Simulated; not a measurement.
# ZrSiO4 (I4_1/amd): Te in place of O, part 2 of 2

Aim: put Te in place of O into a supercell of ZrSiO4 (I4_1/amd) with 36 atoms, relax the atoms and find what it costs and how the neighbours respond.

DFT PBE, scalar-relativistic, plane waves, PAW. Earlier steps stand in the parts before.

## 3. More of the same log: Te_O, charge +0, atoms relaxed at the host's cell

The log, continued:

```text
  atom  14  O      0.00000000    -0.00667525     0.00021348
  atom  15  O     -0.00000000    -0.00430922    -0.00285002
  atom  16  O      0.00187225    -0.00153512    -0.00298196
  atom  17  O      0.01334764     0.00355049     0.00447819
  atom  18  O     -0.00235036     0.00112010    -0.00206956
  atom  19  O     -0.00187225    -0.00153512    -0.00298196
  atom  20  O     -0.01334764     0.00355049     0.00447819
  atom  21  O      0.00235036     0.00112010    -0.00206956
  atom  22  O      0.00000000    -0.00098730     0.00001971
  atom  23  O     -0.00000000     0.00470026    -0.00162873
  atom  24  O     -0.00000000    -0.01182100    -0.00611667
  atom  25  O     -0.01591025     0.00815654     0.00555963
  atom  26  O     -0.00350772    -0.00630266     0.00139902
  atom  27  O      0.00559938     0.00014899     0.00104635
  atom  28  O     -0.00000000     0.02569077     0.01137358
  atom  29  O      0.00000000    -0.00432444    -0.00651339
  atom  30  O      0.00000000    -0.00731501     0.01029824
  atom  31  O      0.00000000    -0.00528225     0.00556390
  atom  32  O     -0.00000000     0.00911125     0.00086024
  atom  33  O      0.00000000     0.00132198    -0.00089744
  atom  34  O     -0.00559938     0.00014899     0.00104635
  atom  35  O      0.01591025     0.00815654     0.00555963
  atom  36  O      0.00350772    -0.00630266     0.00139902
  max |Σ_I F_I| component: 8.25e-5 eV/Å
--- Band table (eV; the first three rows and the last of 6) ---
  k-point 0: bands = ["-39.5444", "-39.1299", "-39.0876", "-38.9546", "-38.8415", "-38.2199", "-24.3029", "-24.2640", "-24.1920", "-24.1676", "-24.1571", "-17.6698", "-17.6188", "-17.6130", "-17.3155", "-17.2976", "-17.2917", "-17.2754", "-17.2159", "-17.1956", "-17.1761", "-17.1021", "-17.0629", "-16.9875", "-16.9291", "-16.8802", "-16.6676", "-16.4600", "-16.4532", "-10.7351", "-10.0682", "-9.8269", "-9.7331", "-9.5547", "-9.1813", "-9.1106", "-9.0676", "-8.6913", "-8.5887", "-8.5833", "-8.4708", "-8.4348", "-8.2667", "-8.1189", "-8.0795", "-8.0646", "-8.0510", "-8.0038", "-7.9926", "-7.8848", "-7.6780", "-7.6353", "0.1935", "1.0706", "1.2743", "1.4161", "2.0927", "2.5886", "2.7092", "2.8436", "2.9277", "3.0408", "3.2627", "3.4165", "3.5189", "3.6132", "3.8479", "4.0635", "4.2702", "4.2748", "4.4595", "4.4596", "4.5169", "4.7096", "4.8682", "4.8919", "4.9258", "5.1044", "5.3465", "5.3490", "5.4195", "5.4592", "5.5411", "5.6496", "5.6870", "5.7930", "5.8573", "5.9550", "6.0014", "6.0726", "6.1437", "6.1741", "6.2684", "6.2805", "6.4077", "6.4396", "6.5255", "6.5480", "6.6032", "6.8542", "6.9407", "6.9873", "7.0755", "7.1631", "7.2361", "7.3060", "7.4636", "7.5112", "7.5307", "7.5718", "7.6176", "7.6410", "7.7540", "7.8222", "7.8653", "8.0172", "8.0341", "8.0541", "8.1940", "8.2690", "8.3580", "8.6223", "9.6005", "10.9514", "11.0015", "13.1047", "13.4833", "13.5148", "13.5947", "13.6037", "13.6680", "13.8176", "13.9354", "14.0013", "14.1406", "14.2295", "14.3217", "14.3669", "14.4548", "14.4619", "14.5877", "14.6299", "14.7463", "14.8877", "14.9029", "15.0410", "15.2000", "15.2262", "15.4967", "15.6450", "15.7495", "15.8602", "15.9249", "16.0748", "16.3534", "16.4902", "16.7218", "17.1349", "17.2688", "17.8502", "17.8657"]
  k-point 1: bands = ["-39.5444", "-39.1299", "-39.0876", "-38.9546", "-38.8415", "-38.2199", "-24.3029", "-24.2640", "-24.1920", "-24.1676", "-24.1571", "-17.6698", "-17.6187", "-17.6130", "-17.3155", "-17.2980", "-17.2913", "-17.2753", "-17.2158", "-17.1957", "-17.1763", "-17.1016", "-17.0633", "-16.9875", "-16.9291", "-16.8802", "-16.6678", "-16.4600", "-16.4531", "-10.6607", "-10.1136", "-9.9823", "-9.7754", "-9.5914", "-9.1366", "-8.9602", "-8.7220", "-8.6965", "-8.6487", "-8.6016", "-8.5886", "-8.5534", "-8.2811", "-8.1190", "-8.0913", "-8.0520", "-8.0483", "-8.0081", "-7.9913", "-7.8850", "-7.6839", "-7.6353", "0.1786", "1.3020", "1.6631", "1.6883", "1.7920", "1.8219", "1.9380", "3.1033", "3.1970", "3.3956", "3.4683", "3.5044", "3.6354", "3.7387", "3.7595", "3.7662", "3.9928", "4.0635", "4.4093", "4.5195", "4.5690", "4.8010", "4.8114", "4.9824", "5.0948", "5.2443", "5.3086", "5.3666", "5.4347", "5.5185", "5.6344", "5.6772", "5.6951", "5.8094", "5.9068", "5.9480", "5.9709", "6.0345", "6.1557", "6.2107", "6.2261", "6.2683", "6.4304", "6.4329", "6.5290", "6.7292", "6.7669", "6.8238", "6.8273", "6.8518", "7.1381", "7.1920", "7.3205", "7.3619", "7.3642", "7.3910", "7.3926", "7.5055", "7.5462", "7.6022", "7.6755", "7.7096", "7.8361", "8.0721", "8.1007", "8.1106", "8.2054", "8.2628", "8.3989", "8.5984", "9.4406", "10.9030", "10.9594", "13.1271", "13.4821", "13.5141", "13.6275", "13.6622", "13.7570", "13.8691", "13.9284", "14.0136", "14.1474", "14.3215", "14.3467", "14.3732", "14.4131", "14.4646", "14.5161", "14.6628", "14.7853", "14.8824", "15.0392", "15.0946", "15.3351", "15.4482", "15.5986", "15.6746", "15.8208", "15.8693", "15.9165", "15.9762", "16.1592", "16.4058", "16.6094", "16.6917", "17.4419", "17.8368", "17.8785"]
  k-point 2: bands = ["-39.5444", "-39.1298", "-39.0873", "-38.9549", "-38.8417", "-38.2200", "-24.3029", "-24.2640", "-24.1920", "-24.1676", "-24.1571", "-17.6701", "-17.6237", "-17.6108", "-17.3173", "-17.3028", "-17.2692", "-17.2466", "-17.2274", "-17.2117", "-17.1965", "-17.0524", "-17.0361", "-17.0187", "-16.9827", "-16.8804", "-16.6648", "-16.4665", "-16.4524", "-10.5639", "-10.0283", "-9.7881", "-9.6452", "-9.5396", "-9.1436", "-8.8956", "-8.7777", "-8.6783", "-8.6010", "-8.5785", "-8.4577", "-8.4394", "-8.3772", "-8.3258", "-8.2487", "-8.2197", "-8.1649", "-8.0881", "-8.0594", "-8.0021", "-7.8793", "-7.6709", "0.1503", "1.5655", "1.6908", "1.7131", "2.0780", "2.4728", "2.6567", "3.3112", "3.3386", "3.4930", "3.5955", "3.6559", "3.7808", "3.8027", "3.8902", "4.0715", "4.1370", "4.1616", "4.3233", "4.3765", "4.4042", "4.5961", "4.6974", "4.7824", "4.9002", "5.0012", "5.2152", "5.2788", "5.3586", "5.4039", "5.4960", "5.5449", "5.6892", "5.8443", "5.8927", "5.9307", "5.9933", "6.0853", "6.0943", "6.1314", "6.1840", "6.2590", "6.2714", "6.3658", "6.4206", "6.5151", "6.5661", "6.6863", "6.8371", "6.8678", "6.9488", "6.9842", "7.0683", "7.1674", "7.3276", "7.4136", "7.4595", "7.4698", "7.4891", "7.5790", "7.6710", "7.7607", "7.7744", "7.8562", "7.8948", "8.0871", "8.1609", "8.2105", "8.2321", "8.4187", "9.5790", "10.5042", "10.8689", "12.9243", "13.3630", "13.4396", "13.5021", "13.5907", "13.7161", "13.7540", "13.8192", "13.9694", "14.1576", "14.2577", "14.4002", "14.4775", "14.6024", "14.6367", "14.7178", "14.7551", "14.8878", "14.9887", "15.0897", "15.2533", "15.4095", "15.4647", "15.6202", "15.7503", "16.0241", "16.1467", "16.2471", "16.4020", "16.6137", "16.8278", "16.9904", "17.1618", "17.2264", "17.4924", "17.9105"]
  k-point 5: bands = ["-39.5443", "-39.1299", "-39.0872", "-38.9545", "-38.8421", "-38.2200", "-24.3029", "-24.2640", "-24.1920", "-24.1677", "-24.1571", "-17.6574", "-17.6327", "-17.6106", "-17.2979", "-17.2836", "-17.2775", "-17.2537", "-17.2333", "-17.2240", "-17.1576", "-17.0990", "-17.0387", "-16.9823", "-16.9711", "-16.9265", "-16.6723", "-16.4666", "-16.4636", "-10.5086", "-9.7497", "-9.7177", "-9.5436", "-9.5272", "-9.0913", "-8.8084", "-8.7334", "-8.6739", "-8.6581", "-8.5765", "-8.4848", "-8.4208", "-8.3746", "-8.3579", "-8.3244", "-8.2757", "-8.2682", "-8.2473", "-8.2075", "-8.1727", "-7.8838", "-7.8514", "0.1187", "1.8877", "2.1776", "2.5169", "2.5663", "2.5832", "2.6419", "3.2939", "3.4510", "3.5858", "3.7243", "3.7368", "3.8254", "3.8890", "3.9736", "4.0190", "4.0891", "4.1331", "4.1722", "4.2581", "4.3745", "4.4164", "4.4793", "4.5676", "4.6553", "4.7979", "4.9517", "5.0940", "5.1973", "5.2751", "5.3642", "5.5432", "5.7605", "5.8008", "5.8288", "5.9118", "5.9574", "6.0720", "6.1147", "6.1953", "6.2106", "6.2841", "6.3350", "6.4583", "6.5484", "6.6117", "6.6325", "6.6625", "6.7748", "6.8363", "6.9820", "7.0267", "7.1399", "7.1750", "7.2623", "7.3219", "7.3480", "7.4005", "7.4181", "7.4845", "7.5257", "7.5741", "7.6243", "7.7039", "7.8873", "7.9521", "7.9995", "8.0276", "8.0945", "8.2943", "9.8708", "10.4364", "10.7331", "12.6727", "13.1001", "13.2219", "13.3183", "13.3831", "13.5086", "13.6199", "13.8871", "14.0817", "14.1522", "14.2872", "14.3431", "14.4533", "14.4620", "14.6382", "14.8539", "14.8810", "15.0119", "15.1078", "15.3255", "15.5966", "15.7391", "15.8410", "15.8570", "15.9654", "16.3728", "16.5208", "16.6652", "16.7529", "16.8260", "16.9601", "17.0504", "17.3527", "17.4145", "17.5962", "17.6962"]
--- Relaxed structure (17 steps of the walk, 16 accepted, 0 SCFs on fresh bases) ---
  F+E_penalty+E_count = -48993.41643040 eV   max|allowed force component| = 2.569e-2 eV/Å
  atoms:
    - { symbol: Zr, position: [-0.0072199075209087365, 0.004230481570324742, 0.008460963140649485] }
    - { symbol: Zr, position: [0.6807960848194391, 0.664733547028485, 0.32946709405696994] }
    - { symbol: Zr, position: [0.3193616833221345, 0.33525311551704007, 0.6705062310340801] }
    - { symbol: Zr, position: [0.7540200276260542, 0.2508506795042956, 0.5017013590085913] }
    - { symbol: Zr, position: [0.4002534827979215, 0.9311831835423809, 0.862366367084762] }
    - { symbol: Zr, position: [0.0899346998332313, 0.5849718282243923, 0.16994365644878465] }
    - { symbol: Si, position: [0.16651906457607832, 0.1685690978422071, 0.3371381956844142] }
    - { symbol: Si, position: [0.9887748140269499, 0.8100838342714141, 0.6201676685428281] }
    - { symbol: Si, position: [0.49624720157004426, 0.5008811325204547, 1.0017622650409095] }
    - { symbol: Si, position: [0.2808773161450793, 0.7542786766385308, 0.5085573532770616] }
    - { symbol: Si, position: [0.9070838652072284, 0.41866680519083826, 0.8373336103816765] }
    - { symbol: Si, position: [0.5793677930442505, 0.08823604643690199, 0.17647209287380397] }
    - { symbol: Te, position: [0.6589889100988062, 0.859004553413156, 0.7180091068263117] }
    - { symbol: O, position: [0.37724231147059445, 0.5614979236628775, 0.12299584732575501] }
    - { symbol: O, position: [0.041272840521002, 0.22732019193500688, 0.45464038387001376] }
    - { symbol: O, position: [0.22203666353141183, 0.9845193023541964, 0.6180799200135259] }
    - { symbol: O, position: [0.9739165686832806, 0.6624990422853037, 0.9582178689483988] }
    - { symbol: O, position: [0.635389050950177, 0.3296291723115325, 0.2908698152513273] }
    - { symbol: O, position: [0.22203666353141183, 0.6335606176593293, 0.6180799200135259] }
    - { symbol: O, position: [0.9739165686832806, 0.29571882666309496, 0.9582178689483988] }
    - { symbol: O, position: [0.635389050950177, 0.9612406429397946, 0.2908698152513273] }
    - { symbol: O, position: [0.40800805623081604, 0.23143708585342462, 0.46287417170684925] }
    - { symbol: O, position: [0.08276163310192908, 0.9016325512138559, 0.8032651024277117] }
    - { symbol: O, position: [0.7426798854402212, 0.5592153583580007, 0.11843071671600144] }
    - { symbol: O, position: [0.8252998303200967, 0.5797383980847122, 0.5273906745593171] }
    - { symbol: O, position: [0.4270626875260974, 0.25974060065866544, 0.8813220245795357] }
    - { symbol: O, position: [0.10601239305333586, 0.9252693562868971, 0.21747415572238424] }
    - { symbol: O, position: [0.3923136841750669, 0.6911534268010795, 0.3823068536021587] }
    - { symbol: O, position: [0.031205808422424042, 0.35840094229669417, 0.7168018845933883] }
    - { symbol: O, position: [0.703080764398048, 0.028375834868712677, 0.056751669737425355] }
    - { symbol: O, position: [0.03006832503664114, 0.6870902480539329, 0.3741804961078655] }
    - { symbol: O, position: [0.66396561928072, 0.3573355345934056, 0.7146710691868112] }
    - { symbol: O, position: [0.3329616482474314, 0.032243461588100666, 0.06448692317620133] }
    - { symbol: O, position: [0.10601239305333586, 0.2922047994354872, 0.21747415572238424] }
    - { symbol: O, position: [0.8252998303200967, 0.9476522764746053, 0.5273906745593171] }
    - { symbol: O, position: [0.4270626875260974, 0.6215814239208702, 0.8813220245795357] }
```

It took 1.7 min on 8 threads of Arm Neoverse V1, shared host; peak memory 2 GiB.

Relaxation path:

```
step  energy from step 1 (eV/cell)  largest force component (eV/Å)
   1                        0.0000                         36.6211
   2                      -10.2551                         11.6554
   3                      -13.7865                          2.8334
   4                      -14.8493                          1.1214
   5                      -15.0842                          0.6436
   6                      -15.2468                          0.4899
   7                      -15.2949                          0.4645
   8                      -15.3382                          0.3321
   9                      -15.3680                          0.2874
  10                      -15.3899                          0.2149
  11                      -15.4006                          0.2227
  12                      -15.4198                          0.2171
 13x                      -15.4046                          0.5136
  14                      -15.4311                          0.1875
  15                      -15.4315                          0.2403
  16                      -15.4357                          0.0245
  17                      -15.4357                          0.0257
```

Step 1 is the start. Step 17 solves the same geometry again. 1 step was tried and not accepted (marked x).

Largest move: Si8, 1.27 Å.

Result: free energy -48993.416 eV, gap on the mesh 1.56 eV.

Density in a lattice plane of the grid's cell (edges 6.68 and 10.19 Å, at 0.681 of the third edge), which holds Zr and Te and O.

Ten even steps from '0' (0.03 e/Å³) to '9' (11.94 e/Å³):
```
0000000000000000
0000000000000000
0000000000000000
0000000000000011
0000024200000594
0000144100001892
0000010000000110
0000000000000000
0000110000000000
0002320000000000
0002210000000000
0000000000111000
2000011001332001
3100143002331014
1000110000100001
0000000000000000
0000000001100000
1210000023100000
5410000011000001
2100000000000001
```
Columns run along the first of these edges and rows up along the second, over one cell in 16 and 20 even steps from the bottom left corner. Atoms in the plane (fractional): Zr at (0.66, 0.33), Te at (0.86, 0.72), O at (0.03, 0.06), O at (0.36, 0.71).

ELF in the same plane.

Ten even steps from '0' (0.01) to '9' (0.83):
```
4300000000000024
2100000000000122
7720002210004777
6840168850057644
6821797971286101
7704976950574003
6104999710476456
0000221000135542
5204883035310014
6149994168720278
1069981046200154
4324324201698201
9931699817739449
8934979919678398
9727999416861499
4113552023320156
6873000599971002
9996003898971028
5795003899720079
9971001464100179
```
Columns run along the first of these edges and rows up along the second, over one cell in 16 and 20 even steps from the bottom left corner. Atoms in the plane (fractional): Zr at (0.66, 0.33), Te at (0.86, 0.72), O at (0.03, 0.06), O at (0.36, 0.71).

Both are smooth fields of the valence electrons: close to the nuclei they are not physical.

Outside the cores ELF peaks at 0.86 in the shell around O, 0.7 Å from O; 0.86 beside O, off the lines to its neighbours, 0.6 Å from O; 0.86 on the O–Si line, 0.7 Å from O.

## 4. The neighbours

| state | neighbours of the first change (round the atom where it ends) | largest move from the ideal sites (Å) | cell moment (μB) | gap on the mesh (eV) |
| --- | --- | --- | --- | --- |
| ideal sites | 1 Si at 1.64 Å |  | 0.00 |  |
| charge 0 | 1 Zr at 2.57, 1 Si at 2.63, 1 O at 2.66, 1 Si at 2.68 Å | 1.31 | 0.00 | 1.56 |

## 5. Outcome

What follows sums up all 2 parts.

```
                 quantity     value
formation energy, neutral  10.85 eV
    largest move, neutral    1.31 Å
```

What this shows: With atoms taken from and given to the elements' standard states, the neutral defect costs 10.85 eV; that is one limit of the chemical potentials, and it holds no correction for gases. A cell of 36 atoms is small: the defect feels its images, and no test of size was made.
